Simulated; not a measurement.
Br2 on a (001) slab of MoSe2 (R3m (No. 160)), 3 planes, outer planes Se (top) and Se (bottom), 1 a cell of 37.3 Å², relaxed and still whole (its atoms last):

```xyz
14
Lattice="6.5654 0.0000 0.0000 -3.2827 5.6858 0.0000 0.0000 0.0000 22.4187" Properties=species:S:1:pos:R:3 pbc="T T T"
Se    3.2827    1.8953    8.0000
Se    1.6413    4.7381    8.0000
Se    0.0000    1.8953    8.0000
Se   -1.6413    4.7381    8.0000
Mo    1.6414    2.8429    9.6790
Mo    3.2914    0.0038    9.6758
Mo   -1.6401    2.8337    9.6758
Mo   -0.0085    0.0051    9.6715
Se    3.2841    1.8949   11.3592
Se    1.6435    4.7407   11.3562
Se   -0.0013    1.8926   11.3563
Se   -1.6428    4.7391   11.3175
Br   -0.9839    4.3612   14.0250
Br   -0.1467    3.8819   16.1965
```

Computed with an electronic-structure code, DFT PBE+D3(BJ), scalar-relativistic, plane waves, PAW. Cutoff 420 eV; k points 3×3×1 on the computed 14-atom cell (Γ-centred); Gaussian smearing, width 0.05 eV; no spin polarisation. A dipole correction removes the field between periodic images along c.

It binds with 0.50 eV a molecule against the clean slab and the free molecule (no zero-point or thermal terms); its shortest contact is Br–Se 2.81 Å. Take first-order desorption with no barrier to adsorption, no reaction on the face and an assumed prefactor of 10^13 s⁻¹.

(1) How long does a molecule stay at 300 K?

(2) Where does its peak lie in a desorption experiment heated at 1 K/s?

(3) Is this physisorption or chemisorption?

Results:

(1) τ = ν⁻¹·exp(E/k_BT) with k_BT = 0.0259 eV: E/k_BT = 19.3, so τ ≈ 3×10^-5 s. At about one hit a site a second (10⁻⁶ mbar) the coverage is near τ × 1 s⁻¹, so a layer needs roughly 4×10^-2 mbar.

(2) The peak obeys E/(k_B·T_p²) = (ν/β)·exp(−E/k_BT_p). Solving gives T_p ≈ 183 K (E/k_BT_p = 31.7). An error of 0.1 eV in E moves it by about 37 K, and larger molecules have larger prefactors, which lowers it.

(3) The tightest contact, Br–Se 2.81 Å, is 1.17 times the sum of covalent radii, and deformation and lateral interaction add up to +0.02 eV; about 0.06 e cross the plane between them. It lies between the two: closer or more distorted than a van der Waals contact, longer than a covalent bond.

The reference crystal is a form of MoSe2, which isn't its usual structure.

Wall time of the runs, where recorded: PBE+D3(BJ) single point (3 runs, 2 to 14 atoms), 1.8 to 21 s each on 4 threads of Arm Neoverse V1; PBE+D3(BJ) cell relaxation (3 atoms), 42 s on one thread of Arm Neoverse V2; PBE+D3(BJ) relaxation (4 runs, 2 to 14 atoms), 9 s to 9.5 min each on 4 threads of Arm Neoverse V1. Launch command of the longest: `dft run input.yaml --threads 4 --pin off --max-ram 10240MiB --backend cpu --events-out ev --progress --plain --runs-dir out`. Each time covers all that its run computed. The hosts were shared, and the program was a development build.
